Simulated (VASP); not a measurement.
HgTe:

```
CELL_PARAMETERS angstrom
4.49720 0.00000 0.00000
2.24860 3.89469 0.00000
2.24860 1.29823 3.67195
ATOMIC_POSITIONS crystal
Hg 0.99017 0.98282 0.99102
Te 0.52939 0.48343 0.48925
```

The cell isn't the ideal one: atoms moved at random, drawn with an rms of 0.15 Å.

- Program: VASP 6.6.1
- Task: relaxation of the atoms
- Functional: BLYP
- Potentials or basis: VASP PAW PBE potentials, release 64 (Hg, Te)
- Cutoff: 520 eV
- k mesh: 7 × 7 × 7
- Occupations: gaussian, width 0.05 eV
- Spin: no spin polarisation

At the start: pressure 0.3 GPa; volume 32.16 Å³/atom.

Q: Where does the relaxation end?

A: Over 3 steps the energy falls by 7.7 meV/atom; space group Fm-3m (No. 225, to 0.05 Å).

Step by step:
| step | energy change (eV) | largest force (eV/Å) | pressure (GPa) |
| --- | --- | --- | --- |
| 1 | 0.0000 | 0.1793 | 0.28 |
| 2 | -0.0009 | 0.1737 | 0.26 |
| 3 | -0.0154 | 0.0090 | -0.05 |

Final structure:
```yaml
crystal:
  lattice:
    - [4.49720, 0.00000, 0.00000]
    - [2.24860, 3.89469, 0.00000]
    - [2.24860, 1.29823, 3.67195]
  atoms:
    - { symbol: Hg, position: [0.00873, 0.98329, 0.99007] }
    - { symbol: Te, position: [0.51083, 0.48296, 0.49021] }
```

Caveat: the PAW data sets were made with another functional, which shifts forces and pressure a little.

The BLYP relaxation behind this (2 atoms in its input) took 11 min of wall time on one MPI rank of AMD EPYC 7R43 (Zen 3). The host was shared with other jobs, which can slow a run.
